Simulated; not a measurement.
SnSe: the effect of functional

Slab: SnSe, a slab with vacuum.

```xyz
4
Lattice="4.1978 0.0000 0.0000 0.0000 4.1978 0.0000 0.0000 0.0000 10.7663" Properties=species:S:1:pos:R:3 pbc="T T T"
Sn    0.0000    2.0989    6.7588
Sn    2.0989    0.0000    4.0075
Se    0.0000    2.0989    4.1338
Se    2.0989    0.0000    6.6325
```

The cell isn't the ideal one: volume scaled by 0.94.

Alike in all runs:

* Program: an electronic-structure code
* Task: single point
* Potentials or basis: all-electron LAPW, scalar-relativistic
* Cutoff: 253 eV (chosen from the basis error)
* Basis error allowed: 0.002 eV/atom
* k mesh: 6 × 6 × 3
* Occupations: fermi-dirac, width 0.05 eV
* Spin: no spin polarisation

```tsv
functional	gap on the mesh (eV)	largest force (eV/Å)
LDA	?	?
PBEsol	1.40	0.44
r2SCAN	1.64	0.48
```

Q: What does the run with functional LDA give?

A: gap on the mesh 1.40 eV; largest force 0.32 eV/Å.

Caveats: spin-orbit coupling is left out, which moves the levels of the heavy elements.

A k mesh can miss the band edges.

Wall time of the runs with 4 atoms in the input: LDA single point, 21 s on 2 threads of Arm Neoverse V2; r2SCAN single point, 26 s on 2 threads of Arm Neoverse V2; PBEsol single point, 30 s on 2 threads of Arm Neoverse V1. This isn't a like-for-like benchmark. The hosts were shared, so the times are rough. The program was a development build.
